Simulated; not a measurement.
**EuMg2Bi2: Mg vacancy**

Computed with a plane-wave PAW code (scalar-relativistic, PAW set soft_2): PBE, collinear spin, 420 eV cutoff, k-mesh 3×3×3.

The relaxed host crystal (no gap at this level of theory):

```
Eu Mg Bi
1.0
     4.83631    0.00000    0.00000
    -2.41816    4.18837    0.00000
     0.00000    0.00000    7.84880
Eu Mg Bi
1 2 2
Direct
  0.00000 0.00000 0.00000
  0.66667 0.33333 0.62876
  0.33333 0.66667 0.37124
  0.66667 0.33333 0.24647
  0.33333 0.66667 0.75353
```

Supercell of 20 atoms, rows of the matrix [[0,0,1],[2,0,0],[0,2,0]] times the cell vectors; Mg vacancy at (0.667, 0.333, 0.629) in fractions of the cell above. Atoms are relaxed at the host's cell, from a start shaken by 0.03 Å near the defect. The cell loses 1 of its 8 Mg, so this is a heavily defective crystal.

Question: How does the lattice relax around the defect?

Answer: Distances from the empty Mg site (Å), by shell of the perfect crystal:

```
shell      perfect crystal    relaxed, charge 0
 4 Bi  2.97 (2.96 to 3.00)  2.95 (2.88 to 3.17)
 3 Mg                 3.45                 3.31
```

```
charge  moment of the cell (μB)  gap of the cell on the mesh (eV)
     0                    26.48                              0.00
```

At charge 0 the unpaired electrons sit on atoms with moments (μB): 4 Eu of 6.76.

Formation energy of the neutral defect: 1.27 eV, taking atoms from and to the elements' standard states (no corrections for gases), so it belongs to those chemical potentials alone.

Relaxed cell at charge 0:

```
EuMg2Bi2 V_Mg charge 0
1.0
     0.0000    0.0000    7.8488
     9.6726    0.0000    0.0000
    -4.8363    8.3767    0.0000
Eu Mg Bi
4 7 8
Direct
  0.9960 0.4991 0.4988
  0.9960 0.4991 0.0009
  0.9909 0.9999 0.5002
  0.9960 0.0012 0.0009
  0.6348 0.3217 0.6611
  0.6347 0.8389 0.1783
  0.6348 0.8389 0.6611
  0.3785 0.1741 0.3260
  0.3786 0.1741 0.8487
  0.3785 0.6514 0.3260
  0.3692 0.6665 0.8336
  0.2248 0.3332 0.1669
  0.2464 0.3296 0.6651
  0.2463 0.8350 0.1705
  0.2463 0.8350 0.6651
  0.7544 0.1716 0.3284
  0.7544 0.1716 0.8438
  0.7544 0.6563 0.3284
  0.7508 0.6665 0.8335
```

Caveats: 4f shell without a U, which puts 4f levels too near the Fermi level; open f or d shells may hold a state above the lowest; small supercell, so energies and levels can be off by tenths of an eV; one random start near the defect, so other minima are possible.

Wall-clock times, where recorded: PBE cell relaxation (5 atoms), 26 s; PBE single point (20 atoms), 39 s; PBE relaxation (19 atoms), 8.9 min. They ran on 8 threads of Arm Neoverse V2. Launch command: `dft run input.yaml --threads 8 --pin off --max-ram 14336MiB --backend cpu --events-out ev --progress --plain --runs-dir out`. This isn't a like-for-like benchmark. The machines were shared, so the times are rough. The program was a development build.
